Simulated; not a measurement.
# Searching the electronic states of Eu4As2O

How much does the result for Eu4As2O depend on the starting moments? The same cell is run from several starts. The cell (7 atoms) is Eu$_{4}$As$_{2}$O in its deposited structure (space group I4/mmm). Source: COD entry 2106461, which need not be the ambient phase.

Program: an electronic-structure code. Level of theory: DFT PBE+U, PAW, plane waves, scalar-relativistic; U − J = 4.3 eV on Eu f. These are calculated values, not measurements.

2 further runs of the same task are left out: 2 that didn't finish.

## (1) The starting structure

The structure is tetragonal, space group I4/mmm (No. 139). Conventional cell: a = 4.792 Å, b = 4.792 Å, c = 16.193 Å, α = 90.00°, β = 90.00°, γ = 90.00°. O (site symmetry 4/mmm) is surrounded by 6 Eu at 2.40 to 2.82 Å. As (site symmetry 4mm) is surrounded by 9 Eu at 3.08 to 3.45 Å. Eu (site symmetry 4mm) is surrounded by 1 O at 2.82 Å and 5 As at 3.08 to 3.45 Å. Eu (site symmetry mmm) is surrounded by 2 O at 2.40 Å and 4 As at 3.25 Å.

Structure file:

```cif
data_structure
_symmetry_space_group_name_H-M 'P 1'
_symmetry_Int_Tables_number 1
_cell_length_a 8.7772
_cell_length_b 8.7772
_cell_length_c 8.7772
_cell_angle_alpha 148.314
_cell_angle_beta 148.314
_cell_angle_gamma 45.422
_cell_volume 185.96
loop_
_atom_site_label
_atom_site_type_symbol
_atom_site_fract_x
_atom_site_fract_y
_atom_site_fract_z
_atom_site_occupancy
O1 O 0.50000 0.50000 0.00000 1
As1 As 0.13560 0.13560 0.00000 1
As2 As 0.86440 0.86440 0.00000 1
Eu1 Eu 0.32610 0.32610 0.00000 1
Eu2 Eu 0.67390 0.67390 0.00000 1
Eu3 Eu 0.50000 0.00000 0.50000 1
Eu4 Eu 0.00000 0.50000 0.50000 1
```

Atoms are counted from 1 in the order of input.yaml (Eu7 and so on).

The first starts: parallel moments, plain SCF; opposed moments +-+-, plain SCF; spin on, no moments given (the program may seed its own), plain SCF; opposed moments +++-, plain SCF. What is tried next depends on their ends.

“Plain SCF” means no search for lower states. 

The total moment includes the space between the atomic spheres.

## (2) Parallel moments, plain SCF

File input.yaml:

```yaml
crystal:
  lattice:
    - [-2.3962, 2.3962, 8.09665]
    - [2.3962, -2.3962, 8.09665]
    - [2.3962, 2.3962, -8.09665]
  atoms:
    - { symbol: O, position: [0.5, 0.5, 0.0] }
    - { symbol: As, position: [0.1356, 0.1356, 0.0] }
    - { symbol: As, position: [0.8644, 0.8644, 0.0] }
    - { symbol: Eu, position: [0.3261, 0.3261, 0.0], spin: 7.0 }
    - { symbol: Eu, position: [0.6739, 0.6739, 0.0], spin: 7.0 }
    - { symbol: Eu, position: [0.5, 0.0, 0.5], spin: 7.0 }
    - { symbol: Eu, position: [0.0, 0.5, 0.5], spin: 7.0 }
magnetization:
  spin_polarized: true
hamiltonian:
  xc: pbe
  pseudopotentials: { kind: paw }
  hubbard: { sites: [{ species: Eu, l: f, u_eff: 4.3 }] }
basis:
  ecutwfc: 420
kpoints:
  mp_grid: { grid: [4, 4, 6] }
scf:
  occupations: { method: gaussian, width: 0.03 }
  lower_state_search: "off"
output:
  forces: true
  stress: true
```

The log of the run, cut to the lines that bear on the results:

```text
Warning: crystal.symmetry: narrowed to the stabiliser of the k-point mesh — unitary ops 16 → 4; excluded 12 operations that carry a point of the 4×4×6 mesh (shift [0, 0, 0]) off the mesh (the run samples exactly the mesh kpoints.mp_grid names, as under crystal.symmetry.detect: false, and [...]
basis.fft_grid_basis auto: the FFT boxes are laid along the combinations [[1, 0, 1], [0, 1, 1], [0, 0, 1]] of the cell's own vectors, 4.792, 4.792 and 8.777 Å long. The dense box has 36×36×60 points. Along the cell's own vectors, as sized, it would have 60×60×60, 2.78 times as many. [...]
O: projections on atomic orbitals take those of the free atom [He] 2s2 2p4, of charge +0.00 (hamiltonian.pseudopotentials.projection_atoms); the dataset's partial waves leave at most 1.9e-8 of an orbital's norm unspanned inside its sphere
As: projections on atomic orbitals take those of the free atom [Ar] 3d10 4s2 4p3, of charge +0.00 (hamiltonian.pseudopotentials.projection_atoms); the dataset's partial waves leave at most 1.7e-6 of an orbital's norm unspanned inside its sphere
Eu: projections on atomic orbitals take those of the free atom [Kr 4d10] 4f7 5s2 5p6 5d0 6s2, of charge +0.00 (hamiltonian.pseudopotentials.projection_atoms); the dataset's partial waves leave at most 1.0e-3 of an orbital's norm unspanned inside its sphere
[...]
Pseudopotentials: kind: paw
Pseudopotential: O, paw, valence charge 6, recommended cutoff 420 eV (normal), O.paw
Pseudopotential: As, paw, valence charge 15, recommended cutoff 420 eV (normal), As.paw
[...]
SCF iter  16: F=-45353.633970 eV  HF=-45353.633969 eV  |F-HF|=1.04e-7  |Δ(HF+E_count)|=   5.64e-7  Δρ=5.59e-6 (↑5.59e-6 ↓5.42e-6)  dr2=3.96e-8  dr2_m=4.05e-8  M=28.000 μB ∫|m|=28.717 μB  ethr=9.62e-11  ⟨swp⟩=15.1  Hψ=35413  notcnv=0
the last iteration of the SCF fills more bands at one k-point than at another: 65 at σ=↑ k=0 and 67 at σ=↑ k=33; 38 at every k-point of σ=↓ (a band counts as filled where it holds over half of its capacity, the bands of one level by their mean; [...]
SCF converged after 16 iterations
Magnetization: 28.0000 μB (66.0000 up, 38.0000 down)
Absolute magnetization: 28.7112 μB (∫|ρ↑−ρ↓|, with the PAW one-centre terms)
Spin contamination: 0.0615 ħ² per cell (⟨S²⟩ above its minimum at these occupations)
Per-site moments (μB) at R_I (Å): [(-0.09118070217648122, 0.9884324999999999), (-0.1186778882268159, 1.272489755625), (-0.11867788822681657, 1.272489755624999), (6.847142260585238, 1.1616061338750001), (6.8471422605852394, 1.1616061338750008), (6.641534741484044, 0.9884324999999999), [...]
Free energy (F): -45353.633970 eV
[...]
E sigma→0 (E₀):  -45353.633881 eV
Entropy (-TS):   -0.000176 eV (-0.025 meV/atom)
Fermi energy:    10.916250 eV
[...]
--- Forces (eV/Å), atoms counted from 1 ---
  atom   1  O      0.00000000     0.00000000    -0.00000000
  atom   2  As    -0.00005038    -0.00005038     0.00992116
  atom   3  As     0.00005038     0.00005038    -0.00992116
  atom   4  Eu     0.00054013     0.00054013    -0.00437878
  atom   5  Eu    -0.00054013    -0.00054013     0.00437878
  atom   6  Eu     0.00000000     0.00000000     0.00000000
  atom   7  Eu     0.00000000    -0.00000000     0.00000000
[...]
--- Stress (GPa, compression-positive) ---
        0.779623       0.000551       0.002473
        0.000551       0.779623       0.002473
        0.002473       0.002473       0.248712
  P = ⅓ Tr σ = 0.6027 GPa (6.027 kbar)
Occupation matrices written to <dir>
```

It took 38 s on 2 threads of an x86-64 CPU, shared host; peak memory 1.3 GiB.

End: ferromagnetic, site moments Eu4 6.85, Eu5 6.85, Eu6 6.64, Eu7 6.64 μB, total 28.00 μB per cell, no gap on the k-mesh.

## (3) Opposed moments +-+-, plain SCF

Changes to input.yaml since step 2:

```diff
@@ -10,5 +10,5 @@
     - { symbol: Eu, position: [0.3261, 0.3261, 0.0], spin: 7.0 }
-    - { symbol: Eu, position: [0.6739, 0.6739, 0.0], spin: 7.0 }
+    - { symbol: Eu, position: [0.6739, 0.6739, 0.0], spin: -7.0 }
     - { symbol: Eu, position: [0.5, 0.0, 0.5], spin: 7.0 }
-    - { symbol: Eu, position: [0.0, 0.5, 0.5], spin: 7.0 }
+    - { symbol: Eu, position: [0.0, 0.5, 0.5], spin: -7.0 }
 magnetization:
```

The log of the run, cut to the lines that bear on the results:

```text
Warning: crystal.symmetry: narrowed to the stabiliser of the k-point mesh — unitary ops 4 → 1, anti-unitary 4 → 1; excluded 6 operations that carry a point of the 4×4×6 mesh (shift [0, 0, 0]) off the mesh (the run samples exactly the mesh kpoints.mp_grid names, as under [...]
[... 17 lines as in an earlier run ...]
Symmetry: 1 space group operations
k-points: 52 of 96 (time reversal used)
[... 8 lines as in an earlier run ...]
Starting moments: Σ|m| = 28 μB on 4 of 7 sites
[... 2 lines as in an earlier run ...]
SCF iter   1: F=—  HF=-45347.150394 eV  |F-HF|=—  |Δ(HF+E_count)|=         —  Δρ=2.64e-1 (↑2.64e-1 ↓2.64e-1)  dr2=1.38e1  dr2_m=1.16e2  M=0.000 μB ∫|m|=28.557 μB  β_m=1.00  ethr=3.10e-3  ⟨swp⟩=6.0  Hψ=28363  notcnv=0  defer=456
[...]
[... 1 line as in an earlier run ...]
[...]
spin-set hold released at iteration 10 (site moments contracting): the magnetisation degrees of freedom join the quasi-Newton model from the next iteration; the mixer history was flushed
[...]
Spin contamination: 14.0357 ħ² per cell (⟨S²⟩ above its minimum at these occupations)
Per-site moments (μB) at R_I (Å): [(-1.609737327153726e-8, 0.9884324999999999), (0.03190781457950328, 1.272489755625), (-0.031907822976250104, 1.272489755624999), (6.841244744190599, 1.1616061338750001), (-6.841244754574675, 1.1616061338750008), (6.637928102530601, 0.9884324999999999), [...]
Free energy (F): -45353.550867 eV
[...]
E sigma→0 (E₀):  -45353.550867 eV
Fermi energy:    10.812634 eV
[...]
--- Forces (eV/Å), atoms counted from 1 ---
  atom   1  O      0.00000031    -0.00000032     0.00000000
  atom   2  As    -0.00013881    -0.00016143     0.02159769
  atom   3  As     0.00016143     0.00013880    -0.02159767
  atom   4  Eu     0.00032388     0.00035020    -0.01058116
  atom   5  Eu    -0.00034993    -0.00032383     0.01058118
  atom   6  Eu    -0.00000024    -0.00000313    -0.02163426
  atom   7  Eu     0.00000312    -0.00000003     0.02163412
[...]
--- Stress (GPa, compression-positive) ---
        1.096351      -0.000414       0.002320
       -0.000414       1.096351       0.002320
        0.002320       0.002320       0.463010
  P = ⅓ Tr σ = 0.8852 GPa (8.852 kbar)
Occupation matrices written to <dir>
```

It took 84 s on 2 threads of an x86-64 CPU, shared host; peak memory 1.6 GiB.

End: antiferromagnetic (magnetic neighbours of Eu5 with a moment over 0.3 of its own that point the other way: 2 of 4 at 3.70 Å, 4 of 4 at 4.19 Å), site moments Eu4 6.84, Eu5 -6.84, Eu6 6.64, Eu7 -6.64 μB, total 0.00 μB per cell, a gap of 0.23 eV on the k-mesh. Against step 2, the lowest until now, it is 11.9 meV/atom higher.

## (4) Spin on, no moments given (the program may seed its own), plain SCF

File input.yaml:

```yaml
crystal:
  lattice:
    - [-2.3962, 2.3962, 8.09665]
    - [2.3962, -2.3962, 8.09665]
    - [2.3962, 2.3962, -8.09665]
  atoms:
    - { symbol: O, position: [0.5, 0.5, 0.0] }
    - { symbol: As, position: [0.1356, 0.1356, 0.0] }
    - { symbol: As, position: [0.8644, 0.8644, 0.0] }
    - { symbol: Eu, position: [0.3261, 0.3261, 0.0] }
    - { symbol: Eu, position: [0.6739, 0.6739, 0.0] }
    - { symbol: Eu, position: [0.5, 0.0, 0.5] }
    - { symbol: Eu, position: [0.0, 0.5, 0.5] }
hamiltonian:
  xc: pbe
  pseudopotentials: { kind: paw }
  hubbard: { sites: [{ species: Eu, l: f, u_eff: 4.3 }] }
basis:
  ecutwfc: 420
kpoints:
  mp_grid: { grid: [4, 4, 6] }
scf:
  occupations: { method: gaussian, width: 0.03 }
  lower_state_search: "off"
output:
  forces: true
  stress: true
magnetization:
  spin_polarized: true
```

The log of the run, cut to the lines that bear on the results:

```text
Warning: crystal.symmetry: narrowed to the stabiliser of the k-point mesh — unitary ops 16 → 4, anti-unitary 16 → 4; excluded 24 operations that carry a point of the 4×4×6 mesh (shift [0, 0, 0]) off the mesh (the run samples exactly the mesh kpoints.mp_grid names, as under [...]
[... 4 lines as in an earlier run ...]
band count auto-derived: 77, from the close of a first SCF at 71 (N_el = 104.0; filled up to band 52; 63 by the electrons, moments and atoms)
[... 12 lines as in an earlier run ...]
Bands: 71, of which v1, the nominal top of the filled ones, is band 52 counted from 1 (51 counted from 0)
[... 12 lines as in an earlier run ...]
SCF iter   1: F=—  HF=-45309.713109 eV  |F-HF|=—  |Δ(HF+E_count)|=         —  Δρ=4.52e-1 (↑4.52e-1 ↓4.52e-1)  dr2=2.12e3  dr2_m=0.00e0  M=0.000 μB ∫|m|=0.000 μB  β_m=0.30  ethr=3.10e-3  ⟨swp⟩=7.4  Hψ=8818  notcnv=0
[...]
[... 1 line as in an earlier run ...]
[...]
spin=Collinear: Kerker preconditioning applied to the charge; magnetization (m = ρ↑ − ρ↓) channel mixes plain (no charge-response kernel on spin).
SCF iter   2: F=-45353.633970 eV  HF=-45353.633970 eV  |F-HF|=2.16e-8  |Δ(HF+E_count)|=   4.16e-7  Δρ=2.67e-6 (↑2.67e-6 ↓2.44e-6)  dr2=3.92e-8  dr2_m=5.07e-9  M=28.000 μB ∫|m|=28.717 μB  ethr=8.47e-11  ⟨swp⟩=11.4  Hψ=27249  notcnv=0
[... 1 line as in an earlier run ...]
[...]
SCF converged after 35 iterations (33 of them on 71 bands)
Magnetization: 28.0000 μB (66.0000 up, 38.0000 down)
Absolute magnetization: 28.7115 μB (∫|ρ↑−ρ↓|, with the PAW one-centre terms)
Spin contamination: 0.0615 ħ² per cell (⟨S²⟩ above its minimum at these occupations)
Per-site moments (μB) at R_I (Å): [(-0.09120709207304299, 0.9884324999999999), (-0.11874054656267262, 1.272489755625), (-0.11874054656267295, 1.272489755624999), (6.847147377009411, 1.1616061338750001), (6.847147377009409, 1.1616061338750008), (6.641532683937575, 0.9884324999999999), [...]
Free energy (F): -45353.633970 eV
[...]
E sigma→0 (E₀):  -45353.633881 eV
Entropy (-TS):   -0.000176 eV (-0.025 meV/atom)
Fermi energy:    10.916269 eV
[... 36 lines left out: energy terms, forces, stress, bands ...]
Occupation matrices written to <dir>
```

It took 59 s on 2 threads of an x86-64 CPU, shared host; peak memory 1.2 GiB.

This is the state of step 2 again (ferromagnetic), after 35 iterations.

## (5) Opposed moments +++-, plain SCF

Changes to input.yaml since step 4:

```diff
@@ -9,6 +9,8 @@
     - { symbol: As, position: [0.8644, 0.8644, 0.0] }
-    - { symbol: Eu, position: [0.3261, 0.3261, 0.0] }
-    - { symbol: Eu, position: [0.6739, 0.6739, 0.0] }
-    - { symbol: Eu, position: [0.5, 0.0, 0.5] }
-    - { symbol: Eu, position: [0.0, 0.5, 0.5] }
+    - { symbol: Eu, position: [0.3261, 0.3261, 0.0], spin: 7.0 }
+    - { symbol: Eu, position: [0.6739, 0.6739, 0.0], spin: 7.0 }
+    - { symbol: Eu, position: [0.5, 0.0, 0.5], spin: 7.0 }
+    - { symbol: Eu, position: [0.0, 0.5, 0.5], spin: -7.0 }
+magnetization:
+  spin_polarized: true
 hamiltonian:
@@ -27,3 +29 @@
   stress: true
-magnetization:
-  spin_polarized: true
```

The log of the run, cut to the lines that bear on the results:

```text
Warning: crystal.symmetry: narrowed to the stabiliser of the k-point mesh — unitary ops 8 → 2; excluded 6 operations that carry a point of the 4×4×6 mesh (shift [0, 0, 0]) off the mesh (the run samples exactly the mesh kpoints.mp_grid names, as under crystal.symmetry.detect: false, and [...]
[... 17 lines as in an earlier run ...]
Symmetry: 2 space group operations
k-points: 52 of 96
[... 8 lines as in an earlier run ...]
Starting moments: Σ|m| = 28 μB on 4 of 7 sites
[... 2 lines as in an earlier run ...]
SCF iter   1: F=—  HF=-45347.056565 eV  |F-HF|=—  |Δ(HF+E_count)|=         —  Δρ=2.80e-1 (↑2.80e-1 ↓2.46e-1)  dr2=1.38e1  dr2_m=1.16e2  M=14.000 μB ∫|m|=28.739 μB  β_m=1.00  ethr=3.10e-3  ⟨swp⟩=6.3  Hψ=30385  notcnv=0  defer=213
[...]
[... 1 line as in an earlier run ...]
[...]
spin-set hold released at iteration 10 (site moments contracting): the magnetisation degrees of freedom join the quasi-Newton model from the next iteration; the mixer history was flushed
[...]
Per-site moments (μB) at R_I (Å): [(-0.022458124588261456, 0.9884324999999999), (-0.06668486599259962, 1.272489755625), (-0.06668486599260091, 1.272489755624999), (6.842698444584244, 1.1616061338750001), (6.8426984445842445, 1.1616061338750008), (6.631322418184504, 0.9884324999999999), [...]
Free energy (F): -45353.560859 eV
[...]
E sigma→0 (E₀):  -45353.560776 eV
Entropy (-TS):   -0.000164 eV (-0.023 meV/atom)
Fermi energy:    10.742253 eV
[...]
--- Forces (eV/Å), atoms counted from 1 ---
  atom   1  O      0.00000000     0.00000000     0.00000000
  atom   2  As    -0.00007880    -0.00021314     0.02000683
  atom   3  As     0.00007880     0.00021314    -0.02000683
  atom   4  Eu     0.00042331     0.00030033    -0.02616639
  atom   5  Eu    -0.00042331    -0.00030033     0.02616639
  atom   6  Eu     0.00000000     0.00000000     0.00000000
  atom   7  Eu     0.00000000     0.00000000     0.00000000
[...]
--- Stress (GPa, compression-positive) ---
        0.969739      -0.000313       0.002449
       -0.000313       1.124893       0.002404
        0.002449       0.002404       0.393464
  P = ⅓ Tr σ = 0.8294 GPa (8.294 kbar)
Occupation matrices written to <dir>
```

Wall time 58 s (2 threads of an x86-64 CPU, shared host); peak memory 1.7 GiB.

End: ferrimagnetic (magnetic neighbours of Eu5 with a moment over 0.3 of its own that point the other way: 2 of 4 at 3.70 Å, 0 of 4 at 4.19 Å), site moments Eu4 6.84, Eu5 6.84, Eu6 6.63, Eu7 -6.64 μB, total 14.00 μB per cell, no gap on the k-mesh. It lies 10.4 meV/atom above the lowest state so far (step 2).

## (6) Parallel moments scaled by 0.2, plain SCF

Changes to input.yaml since step 5:

```diff
@@ -9,6 +9,6 @@
     - { symbol: As, position: [0.8644, 0.8644, 0.0] }
-    - { symbol: Eu, position: [0.3261, 0.3261, 0.0], spin: 7.0 }
-    - { symbol: Eu, position: [0.6739, 0.6739, 0.0], spin: 7.0 }
-    - { symbol: Eu, position: [0.5, 0.0, 0.5], spin: 7.0 }
-    - { symbol: Eu, position: [0.0, 0.5, 0.5], spin: -7.0 }
+    - { symbol: Eu, position: [0.3261, 0.3261, 0.0], spin: 1.4 }
+    - { symbol: Eu, position: [0.6739, 0.6739, 0.0], spin: 1.4 }
+    - { symbol: Eu, position: [0.5, 0.0, 0.5], spin: 1.4 }
+    - { symbol: Eu, position: [0.0, 0.5, 0.5], spin: 1.4 }
 magnetization:
```

The log of the run, cut to the lines that bear on the results:

```text
[... 5 lines as in an earlier run ...]
band count auto-derived: 77, from the close of a first SCF at 66 (N_el = 104.0; filled up to band 52; 66 by the electrons, moments and atoms)
[... 12 lines as in an earlier run ...]
Bands: 66, of which v1, the nominal top of the filled ones, is band 52 counted from 1 (51 counted from 0)
[... 10 lines as in an earlier run ...]
Starting moments: Σ|m| = 5.6 μB on 4 of 7 sites
[... 2 lines as in an earlier run ...]
SCF iter   1: F=—  HF=-45314.009666 eV  |F-HF|=—  |Δ(HF+E_count)|=         —  Δρ=3.97e-1 (↑3.97e-1 ↓3.86e-1)  dr2=2.14e1  dr2_m=2.59e2  M=27.017 μB ∫|m|=27.111 μB  β_m=1.00  ethr=3.10e-3  ⟨swp⟩=7.6  Hψ=18183  notcnv=0
[...]
[... 1 line as in an earlier run ...]
[...]
[... 1 line as in an earlier run ...]
[...]
SCF converged after 28 iterations (19 of them on 66 bands)
Magnetization: 28.0000 μB (66.0000 up, 38.0000 down)
Absolute magnetization: 28.7116 μB (∫|ρ↑−ρ↓|, with the PAW one-centre terms)
Spin contamination: 0.0615 ħ² per cell (⟨S²⟩ above its minimum at these occupations)
Per-site moments (μB) at R_I (Å): [(-0.09122414313104713, 0.9884324999999999), (-0.11875993501762121, 1.272489755625), (-0.11875993501762139, 1.272489755624999), (6.847153198920449, 1.1616061338750001), (6.847153198920446, 1.1616061338750008), (6.641534758050864, 0.9884324999999999), [...]
Free energy (F): -45353.633970 eV
[...]
E sigma→0 (E₀):  -45353.633881 eV
Entropy (-TS):   -0.000176 eV (-0.025 meV/atom)
Fermi energy:    10.916269 eV
[... 36 lines left out: energy terms, forces, stress, bands ...]
Occupation matrices written to <dir>
```

Wall time 64 s (2 threads of an x86-64 CPU, shared host); peak memory 1.2 GiB.

Nothing new: the 28 iterations lead to the state found in step 2 (ferromagnetic).

## (7) The runs side by side

```csv
step,iterations,state,moments of Eu4 Eu5 Eu6 Eu7 (μB),total (μB),gap (eV),pressure (GPa),above lowest (meV/atom)
2,16,1,6.85 6.85 6.64 6.64,28.00,none,0.6,0.0
3,16,3,6.84 -6.84 6.64 -6.64,0.00,0.23,0.9,11.9
4,35,1,6.85 6.85 6.64 6.64,28.00,none,0.6,0.0
5,17,2,6.84 6.84 6.63 -6.64,14.00,none,0.8,10.4
6,28,1,6.85 6.85 6.64 6.64,28.00,none,0.6,0.0
```

States are numbered from the lowest. Starts by step: 2 parallel moments, plain SCF; 3 opposed moments +-+-, plain SCF; 4 spin on, no moments given (the program may seed its own), plain SCF; 5 opposed moments +++-, plain SCF; 6 parallel moments scaled by 0.2, plain SCF.

The 5 runs of this session took 5 min in all, from 38 s to 84 s each.

Decimal logarithm of the largest residual (eV) by iteration, counted through all cycles of a run:

```csv
iteration,step 2,step 3,step 4,step 5,step 6
1,2.1,2.1,3.3,2.1,2.4
2,0.7,0.7,3.7,0.7,0.9
3,-0.3,-0.2,3.5,-0.2,0.6
4,-0.9,-1.0,3.4,-1.0,1.5
5,-1.2,-1.3,3.4,-1.3,-0.6
7,-1.4,-1.4,3.3,-1.4,-0.3
10,-1.9,-1.9,3.1,-1.9,-1.1
13,-3.4,-3.6,3.1,-4.0,-3.2
16,-7.4,-7.5,2.7,-6.7,-5.6
20,-,-,2.1,-,-5.1
23,-,-,0.8,-,-6.5
26,-,-,-1.8,-,-8.2
29,-,-,-3.8,-,-
32,-,-,-6.2,-,-
35,-,-,-7.4,-,-
```

## (8) Summary of results

```
                      quantity                                      value
               distinct states                    3 from 5 converged runs
lowest state from plain starts                              ferromagnetic
                   its moments  Eu4 6.85, Eu5 6.85, Eu6 6.64, Eu7 6.64 μB
                  total moment                          28.00 μB per cell
             gap on the k-mesh                                       none
                      pressure                                    0.6 GPa
                 largest force                                 0.010 eV/Å
                    next state        ferrimagnetic, 10.4 meV/atom higher
                 highest state    antiferromagnetic, 11.9 meV/atom higher
```

The 5 converged runs end in 3 distinct states. The best ferrimagnetic state lies 10.4 meV/atom above the best ferromagnetic one; partly filled bands take part, so the difference isn't exchange alone. A lower state than any found can't be excluded. Spin–orbit coupling is left out, and with it any orbital moment of an open f shell. The mesh has less symmetry than the lattice, which lowers the symmetry of the run.
